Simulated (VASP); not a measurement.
# NaHF2 (R-3m) in VASP: a series of runs

Runs on NaHF2. Level: PBE. Tasks: single point.

Everything below comes from runs of VASP 6.6.1. Logs are shortened: lines on timing, memory, paths and dates and some standing lists are left out, and cuts for length are marked.

## 1. The crystal as given

It takes space group R-3m (No. 166, trigonal). Conventional cell: a = 3.474 Å, b = 3.474 Å, c = 13.750 Å, α = 90.00°, β = 90.00°, γ = 120.00°. Na (site symmetry -3m) has 6 F at 2.32 Å as nearest neighbours. F (site symmetry 3m) is surrounded by 1 H at 1.13 Å. H (site symmetry -3m) is surrounded by 2 F at 1.13 Å.

## 2. Single point, PBE

The input, INCAR:

```
ADDGRID = F
ALGO = Normal
EDIFF = 0.001
ENCUT = 450
GGA = PE
ISIF = 2
ISMEAR = 0
LASPH = T
LCHARG = F
LREAL = F
LWAVE = F
NELM = 100
PREC = Accurate
SIGMA = 0.05
```

The input, KPOINTS:

```
k-points
0
Gamma
  4 4 4
```

The input, POSCAR:

```
NaHF2
1.0
    1.7370000000      1.0028574176      4.5833333333
   -1.7370000000      1.0028574176      4.5833333333
    0.0000000000     -2.0057148352      4.5833333333
Na F H
1 2 1
Direct
    0.0000000000      0.0000000000      0.0000000000
    0.5824000000      0.5824000000      0.5824000000
    0.4176000000      0.4176000000      0.4176000000
    0.5000000000      0.5000000000      0.5000000000
```

Potentials or basis: VASP PAW PBE potentials, release 64 (Na_pv, F, H).

Started as:

```
$ cat potpaw_PBE.64/Na_pv/POTCAR potpaw_PBE.64/F/POTCAR potpaw_PBE.64/H/POTCAR > POTCAR
$ mpirun -np 1 vasp_std > vasp.out
```

OUTCAR:

```text
EDIFF = 0.001
   ENCUT = 450
   GGA = PE
   ISIF = 2
   ISMEAR = 0
   LASPH = T
   LREAL = F
   NELM = 100
   PREC = Accurate

 Found     13 irreducible k-points:

 Following reciprocal coordinates:
            Coordinates               Weight
  0.000000  0.000000  0.000000      1.000000
  0.250000 -0.000000  0.000000      6.000000
  0.500000 -0.000000  0.000000      3.000000
  0.250000  0.250000  0.000000      6.000000
  0.500000  0.250000  0.000000     12.000000
 -0.250000  0.250000  0.000000      6.000000
   k-points           NKPTS =     13   k-points in BZ     NKDIM =     13   number of bands    NBANDS=     15
   number of dos      NEDOS =    301   number of ions     NIONS =      4
   total plane-waves  NPLWV =  46656
   dimension x,y,z NGX =    36 NGY =   36 NGZ =   36
   dimension x,y,z NGXF=    72 NGYF=   72 NGZF=   72
   ions per type =               1   2   1
   NGX,Y,Z   is equivalent  to a cutoff of  11.96, 11.96, 11.96 a.u.
   NGXF,Y,Z  is equivalent  to a cutoff of  23.93, 23.93, 23.93 a.u.
 SYSTEM =  unknown system
   PREC   = accura    normal or accurate (medium, high low for compatibility)
   ISTART =      0    job   : 0-new  1-cont  2-samecut
   ICHARG =      2    charge: 1-file 2-atom 10-const
   ISPIN  =      1    spin polarized calculation?
   LNONCOLLINEAR =      F non collinear calculations
   LSORBIT =      F    spin-orbit coupling
   LASPH  =      T    aspherical Exc in radial PAW
   ENCUT  =  450.0 eV  33.07 Ry    5.75 a.u.   8.65  8.65  8.65*2*pi/ulx,y,z
   NELM   =    100;   NELMIN=  2; NELMDL= -5     # of ELM steps
   EDIFF  = 0.1E-02   stopping-criterion for ELM
   LREAL  =      F    real-space projection
   EDIFFG = 0.1E-01   stopping-criterion for IOM
   NSW    =      0    number of steps for IOM
   IBRION =     -1    ionic relax: 0-MD 1-quasi-New 2-CG
   NFREE  =      0    steps in history (QN), initial steepest desc. (CG)
   ISIF   =      2    stress and relaxation
   ISYM   =      2    0-nonsym 1-usesym 2-fastsym
   POTIM  = 0.5000    time-step for ionic-motion
   TEBEG  =    0.0;   TEEND  =   0.0 temperature during run
   PSTRESS=    0.0 pullay stress
   NELECT =      22.0000    total number of electrons
   NUPDOWN=      -1.0000    fix difference up-down
   EMIN   =  10.00;   EMAX   =-10.00  energy-range for DOS
   EFERMI =   0.00;   METHOD = LEGACY
   ISMEAR =     0;   SIGMA  =   0.05  broadening in eV -4-tet -1-fermi 0-gaus
   EFERMI_NEDOS =   21; number of points for ismear=-14 and -15
   IALGO  =     38    algorithm
   IMIX   =      4    mixing-type and parameters
     AMIX     =   0.40;   BMIX     =  1.00
     AMIX_MAG =   1.60;   BMIX_MAG =  1.00
  volume/ion in A,a.u.               =      11.98        80.82
  Fermi-wavevector in a.u.,A,eV,Ry     =   1.263063  2.386844 21.705771  1.595329
  Thomas-Fermi vector in A             =   2.396440
   LORBIT       =      0    0 simple, 1 ext, 2 COOP (PROOUT), +10 PAW based schemes
   GGA     = PE    functional components
   LHFCALC =     F    Hartree Fock is set to
   AEXX    =    0.0000 exact exchange contribution
   IVDW    =     0    specifies the selected vdW correction
   LEPSILON=     F    determine dielectric tensor
   LRPA    =     F    only Hartree local field effects (RPA)
 non-spin polarized calculation
 Gauss-broadening in eV      SIGMA  =   0.05
  energy-cutoff  :      450.00
  volume of cell :       47.90
 maximum number of plane-waves:      1046
 NGX is ok and might be reduce to    36
   NGX = 17   NGY = 17   NGZ = 17

 number of electron      21.9999998 magnetization

 Free energy of the ion-electron system (eV)
  ---------------------------------------------------
  ext. energy  EPLUGINS =         0.00000000
  ---------------------------------------------------
  free energy    TOTEN  =       -17.34352560 eV

  energy without entropy =      -17.34352560  energy(sigma->0) =      -17.34352560

 E-fermi :  -3.6582     XC(G=0):  -8.0692

 val. band max:       -3.9065981475   @ k =   0.5000   0.5000   0.5000
 cond. band min:       3.0460336230   @ k =   0.0000   0.0000   0.0000
 fundamental gap:      6.9526317705
 Fermi energy:        -3.6582023875

 k-point     1 :       0.0000    0.0000    0.0000
  band No.  band energies     occupation
      1     -24.4399      2.00000
      2     -23.3300      2.00000
      3     -22.3458      2.00000
      4     -22.3458      2.00000
      5     -22.1392      2.00000
      6      -8.8779      2.00000
      7      -4.4205      2.00000
      8      -4.4205      2.00000
      9      -4.1318      2.00000
     10      -4.1318      2.00000
     11      -4.0625      2.00000
     12       3.0460      0.00000
     13       9.3641      0.00000
     14      10.5602      0.00000
     15      13.7541      0.00000

 k-point     2 :       0.2500   -0.0000    0.0000
  band No.  band energies     occupation
      1     -24.4492      2.00000
      2     -23.2322      2.00000
      3     -22.3546      2.00000
      4     -22.3178      2.00000
      5     -22.2384      2.00000
      6      -8.7081      2.00000
      7      -5.0201      2.00000
      8      -4.5032      2.00000
      9      -4.3475      2.00000
     10      -4.1780      2.00000
     11      -4.0856      2.00000
     12       4.5447      0.00000
     13       9.6688      0.00000
     14      11.2466      0.00000
     15      11.6146      0.00000

 k-point     3 :       0.5000   -0.0000    0.0000
  band No.  band energies     occupation
      1     -24.4535      2.00000
      2     -23.1052      2.00000
      3     -22.3905      2.00000
      4     -22.3632      2.00000
      5     -22.2638      2.00000
      6      -8.5272      2.00000
      7      -5.5242      2.00000
      8      -4.5825      2.00000
      9      -4.4160      2.00000
     10      -4.2495      2.00000
     11      -4.2222      2.00000
     12       7.2316      0.00000
     13       7.9381      0.00000
     14      11.3371      0.00000
     15      11.6511      0.00000

 k-point     4 :       0.2500    0.2500    0.0000
  band No.  band energies     occupation
      1     -24.4132      2.00000
      2     -23.3051      2.00000
      3     -22.3548      2.00000
      4     -22.3393      2.00000
      5     -22.1843      2.00000
      6      -8.6364      2.00000
      7      -4.9485      2.00000
      8      -4.6142      2.00000
      9      -4.4339      2.00000
     10      -4.2002      2.00000
     11      -4.0565      2.00000
     12       4.7454      0.00000
     13       8.9687      0.00000
     14      11.4797      0.00000
     15      12.3213      0.00000

 k-point     5 :       0.5000    0.2500    0.0000
  band No.  band energies     occupation
      1     -24.3835      2.00000
      2     -23.2922      2.00000
      3     -22.3854      2.00000
      4     -22.3226      2.00000
      5     -22.1954      2.00000
      6      -8.4699      2.00000
      7      -5.2745      2.00000
      8      -4.8374      2.00000
      9      -4.5016      2.00000
     10      -4.3796      2.00000
     11      -4.1301      2.00000
     12       7.0630      0.00000
     13       9.1863      0.00000
     14      10.0182      0.00000
     15      11.3068      0.00000

 k-point     6 :      -0.2500    0.2500    0.0000
  band No.  band energies     occupation
      1     -24.4209      2.00000
      2     -23.2160      2.00000
      3     -22.3849      2.00000
      4     -22.2989      2.00000
      5     -22.2540      2.00000
      6      -8.5478      2.00000
      7      -5.2557      2.00000
      8      -4.8454      2.00000
      9      -4.4809      2.00000
     10      -4.3213      2.00000
     11      -4.1035      2.00000
     12       6.6419      0.00000
     13       9.6334      0.00000
     14      10.3675      0.00000
     15      11.6987      0.00000

 [... further k-points ...]

------------------------ aborting loop because EDIFF is reached ----------------------------------------

  FORCE on cell =-STRESS in cart. coord.  units (eV):
  Direction    XX          YY          ZZ          XY          YZ          ZX
  --------------------------------------------------------------------------------------
  -------------------------------------------------------------------------------------
  Total       -0.3656582     -0.3656582      0.6789962      0.0000000     -0.0000000      0.0000000
  in kB      -12.2296555    -12.2296555     22.7094300      0.0000000     -0.0000000      0.0000000
  external PRESSURE =      -0.5832936 kB  Pullay stress =       0.0000000 kB

 VOLUME and BASIS-vectors are now :
 -----------------------------------------------------------------------------
  energy-cutoff  :      450.00
  volume of cell :       47.90
      direct lattice vectors                 reciprocal lattice vectors
     1.737000000  1.002857418  4.583333333     0.287852619  0.166191787  0.072727273
    -1.737000000  1.002857418  4.583333333    -0.287852619  0.166191787  0.072727273
     0.000000000 -2.005714835  4.583333333     0.000000000 -0.332383575  0.072727273

 POSITION                                       TOTAL-FORCE (eV/Angst)
 -----------------------------------------------------------------------------------
      0.00000      0.00000      0.00000         0.000000     -0.000000     -0.000000
      0.00000      0.00000      8.00800         0.000000     -0.000000      0.363667
      0.00000      0.00000      5.74200         0.000000      0.000000     -0.363667
      0.00000      0.00000      6.87500        -0.000000      0.000000     -0.000000
 -----------------------------------------------------------------------------------
    total drift:                               -0.000000      0.000000      0.000000

  FREE ENERGIE OF THE ION-ELECTRON SYSTEM (eV)
  ---------------------------------------------------
  free  energy   TOTEN  =       -17.3435255988 eV

  energy  without entropy=      -17.3435255988  energy(sigma->0) =      -17.34352560
```

Wall time 23 s (1 thread of AMD EPYC, shared host); peak memory 0.16 GiB.

The run converged, but some of its settings lie outside the range that counts as converged, so its numbers aren't taken as properties of the crystal.

What came out:

```
Free energy            : -17.3435 eV
Largest force          : 0.364 eV/Å
Band gap on the k mesh : 6.95 eV, indirect (least direct gap 7.11 eV)
```

Caveat: the k mesh is coarse (spacing up to 0.53 Å⁻¹), so the values aren't converged; the cutoff is under 1.25 times the usual one of these potentials, so pressure, stress and relaxed cells hold a basis-set (Pulay) error.

## 3. Single point, PBE

Edit INCAR of step 2 so:

```diff
@@ -2,3 +2,3 @@
 ALGO = Normal
-EDIFF = 0.001
+EDIFF = 1E-4
 ENCUT = 450
```

KPOINTS is that of step 2.

POSCAR is that of step 2.

Potentials or basis: VASP PAW PBE potentials, release 64 (Na_pv, F, H).

Started as:

```
$ cat potpaw_PBE.64/Na_pv/POTCAR potpaw_PBE.64/F/POTCAR potpaw_PBE.64/H/POTCAR > POTCAR
$ mpirun -np 1 vasp_std > vasp.out
```

OUTCAR:

```text
EDIFF = 1E-4
   ENCUT = 450
   GGA = PE
   ISIF = 2
   ISMEAR = 0
   LASPH = T
   LREAL = F
   NELM = 100
   PREC = Accurate

 Found     13 irreducible k-points:

 Following reciprocal coordinates:
            Coordinates               Weight
  0.000000  0.000000  0.000000      1.000000
  0.250000 -0.000000  0.000000      6.000000
  0.500000 -0.000000  0.000000      3.000000
  0.250000  0.250000  0.000000      6.000000
  0.500000  0.250000  0.000000     12.000000
 -0.250000  0.250000  0.000000      6.000000
   k-points           NKPTS =     13   k-points in BZ     NKDIM =     13   number of bands    NBANDS=     15
   number of dos      NEDOS =    301   number of ions     NIONS =      4
   total plane-waves  NPLWV =  46656
   dimension x,y,z NGX =    36 NGY =   36 NGZ =   36
   dimension x,y,z NGXF=    72 NGYF=   72 NGZF=   72
   ions per type =               1   2   1
   NGX,Y,Z   is equivalent  to a cutoff of  11.96, 11.96, 11.96 a.u.
   NGXF,Y,Z  is equivalent  to a cutoff of  23.93, 23.93, 23.93 a.u.
 SYSTEM =  unknown system
   PREC   = accura    normal or accurate (medium, high low for compatibility)
   ISTART =      0    job   : 0-new  1-cont  2-samecut
   ICHARG =      2    charge: 1-file 2-atom 10-const
   ISPIN  =      1    spin polarized calculation?
   LNONCOLLINEAR =      F non collinear calculations
   LSORBIT =      F    spin-orbit coupling
   LASPH  =      T    aspherical Exc in radial PAW
   ENCUT  =  450.0 eV  33.07 Ry    5.75 a.u.   8.65  8.65  8.65*2*pi/ulx,y,z
   NELM   =    100;   NELMIN=  2; NELMDL= -5     # of ELM steps
   EDIFF  = 0.1E-03   stopping-criterion for ELM
   LREAL  =      F    real-space projection
   EDIFFG = 0.1E-02   stopping-criterion for IOM
   NSW    =      0    number of steps for IOM
   IBRION =     -1    ionic relax: 0-MD 1-quasi-New 2-CG
   NFREE  =      0    steps in history (QN), initial steepest desc. (CG)
   ISIF   =      2    stress and relaxation
   ISYM   =      2    0-nonsym 1-usesym 2-fastsym
   POTIM  = 0.5000    time-step for ionic-motion
   TEBEG  =    0.0;   TEEND  =   0.0 temperature during run
   PSTRESS=    0.0 pullay stress
   NELECT =      22.0000    total number of electrons
   NUPDOWN=      -1.0000    fix difference up-down
   EMIN   =  10.00;   EMAX   =-10.00  energy-range for DOS
   EFERMI =   0.00;   METHOD = LEGACY
[... 24 lines left out ...]
 number of electron      21.9999998 magnetization

 Free energy of the ion-electron system (eV)
  ---------------------------------------------------
  ext. energy  EPLUGINS =         0.00000000
  ---------------------------------------------------
  free energy    TOTEN  =       -17.34352685 eV

  energy without entropy =      -17.34352685  energy(sigma->0) =      -17.34352685

 E-fermi :  -3.6573     XC(G=0):  -8.0681

 val. band max:       -3.9048314725   @ k =   0.5000   0.5000   0.5000
 cond. band min:       3.0470028460   @ k =   0.0000   0.0000   0.0000
 fundamental gap:      6.9518343184
 Fermi energy:        -3.6572749489

 k-point     1 :       0.0000    0.0000    0.0000
  band No.  band energies     occupation
      1     -24.4386      2.00000
      2     -23.3286      2.00000
      3     -22.3455      2.00000
      4     -22.3455      2.00000
      5     -22.1388      2.00000
      6      -8.8760      2.00000
      7      -4.4188      2.00000
      8      -4.4188      2.00000
      9      -4.1300      2.00000
     10      -4.1300      2.00000
     11      -4.0609      2.00000
     12       3.0470      0.00000
     13       9.3649      0.00000
     14      10.5619      0.00000
[... 77 lines left out ...]
      2     -23.2145      2.00000
      3     -22.3847      2.00000
      4     -22.2986      2.00000
      5     -22.2536      2.00000
      6      -8.5459      2.00000
      7      -5.2541      2.00000
      8      -4.8437      2.00000
      9      -4.4792      2.00000
     10      -4.3195      2.00000
     11      -4.1019      2.00000
     12       6.6430      0.00000
     13       9.6346      0.00000
     14      10.3687      0.00000
     15      11.6997      0.00000

 [... further k-points ...]

------------------------ aborting loop because EDIFF is reached ----------------------------------------

  FORCE on cell =-STRESS in cart. coord.  units (eV):
  Direction    XX          YY          ZZ          XY          YZ          ZX
  --------------------------------------------------------------------------------------
  -------------------------------------------------------------------------------------
  Total       -0.3330015     -0.3330015      0.7099664      0.0000000      0.0000000      0.0000000
  in kB      -11.1374316    -11.1374316     23.7452462      0.0000000      0.0000000      0.0000000
  external PRESSURE =       0.4901277 kB  Pullay stress =       0.0000000 kB

 VOLUME and BASIS-vectors are now :
 -----------------------------------------------------------------------------
  energy-cutoff  :      450.00
  volume of cell :       47.90
      direct lattice vectors                 reciprocal lattice vectors
     1.737000000  1.002857418  4.583333333     0.287852619  0.166191787  0.072727273
    -1.737000000  1.002857418  4.583333333    -0.287852619  0.166191787  0.072727273
     0.000000000 -2.005714835  4.583333333     0.000000000 -0.332383575  0.072727273

 POSITION                                       TOTAL-FORCE (eV/Angst)
 -----------------------------------------------------------------------------------
      0.00000      0.00000      0.00000         0.000000     -0.000000      0.000000
      0.00000      0.00000      8.00800         0.000000     -0.000000      0.369773
      0.00000      0.00000      5.74200         0.000000      0.000000     -0.369773
      0.00000      0.00000      6.87500         0.000000     -0.000000     -0.000000
 -----------------------------------------------------------------------------------
    total drift:                               -0.000000      0.000000      0.000000

  FREE ENERGIE OF THE ION-ELECTRON SYSTEM (eV)
  ---------------------------------------------------
  free  energy   TOTEN  =       -17.3435268538 eV

  energy  without entropy=      -17.3435268538  energy(sigma->0) =      -17.34352685
```

OSZICAR:

```text
N       E                     dE             d eps       ncg     rms          rms(c)
DAV:   1     0.194602754340E+03    0.19460E+03   -0.11842E+04   397   0.145E+03
DAV:   2    -0.662900420347E+01   -0.20123E+03   -0.19127E+03   460   0.404E+02
DAV:   3    -0.184914960458E+02   -0.11862E+02   -0.11848E+02   474   0.105E+02
DAV:   4    -0.186554648193E+02   -0.16397E+00   -0.16394E+00   488   0.133E+01
DAV:   5    -0.186585993960E+02   -0.31346E-02   -0.31345E-02   488   0.163E+00    0.689E+00
DAV:   6    -0.173488222988E+02    0.13098E+01   -0.49821E+00   460   0.188E+01    0.223E+00
DAV:   7    -0.173351399910E+02    0.13682E-01   -0.75030E-02   426   0.260E+00    0.140E+00
DAV:   8    -0.173416284739E+02   -0.64885E-02   -0.35834E-02   427   0.254E+00    0.148E-01
DAV:   9    -0.173429478981E+02   -0.13194E-02   -0.36911E-03   498   0.583E-01    0.901E-02
DAV:  10    -0.173435294497E+02   -0.58155E-03   -0.53164E-04   397   0.314E-01    0.228E-02
DAV:  11    -0.173435268538E+02    0.25959E-05   -0.37034E-05   440   0.642E-02
   1 F= -.17343527E+02 E0= -.17343527E+02  d E =-.199107E-13
```

Wall time 24 s (1 thread of AMD EPYC, shared host); peak memory 0.16 GiB.

These settings aren't checked as converged: the numbers below hold their error.

Results:

```yaml
Free_energy: -17.3435 eV
Largest_force: 0.370 eV/Å
Band_gap_on_the_k_mesh: 6.95 eV, indirect (least direct gap 7.11 eV)
```

Caveat: the k mesh is coarse (spacing up to 0.53 Å⁻¹), so the values aren't converged; the cutoff is under 1.25 times the usual one of these potentials, so pressure, stress and relaxed cells hold a basis-set (Pulay) error.

## 4. Single point, PBE

Edit INCAR of step 3 so:

```diff
@@ -2,3 +2,3 @@
 ALGO = Normal
-EDIFF = 1E-4
+EDIFF = 1E-5
 ENCUT = 450
```

KPOINTS is that of step 3.

POSCAR is that of step 3.

Started as:

```
$ cat potpaw_PBE.64/Na_pv/POTCAR potpaw_PBE.64/F/POTCAR potpaw_PBE.64/H/POTCAR > POTCAR
$ mpirun -np 1 vasp_std > vasp.out
```

It took 27 s on 1 thread of AMD EPYC, shared host; peak memory 0.16 GiB.

These settings aren't checked as converged: the numbers below hold their error.

Results:

```
Free energy            : -17.3435 eV
Largest force          : 0.369 eV/Å
Band gap on the k mesh : 6.95 eV, indirect (least direct gap 7.11 eV)
```

Caveat: the k mesh is coarse (spacing up to 0.53 Å⁻¹), so the values aren't converged; the cutoff is under 1.25 times the usual one of these potentials, so pressure, stress and relaxed cells hold a basis-set (Pulay) error.

## 5. For comparison

An earlier run on the cell as given: functional PBE; potentials or basis VASP PAW PBE potentials, release 64 (Na_pv, F, H); cutoff 520 eV; k mesh 9 × 9 × 9; occupations fermi-dirac, width 0.05 eV; no spin polarisation.

* Pressure: 1.9 GPa
* Largest force: 0.361 eV/Å
* Band gap on the k mesh: 6.95 eV, indirect (least direct gap 7.10 eV)
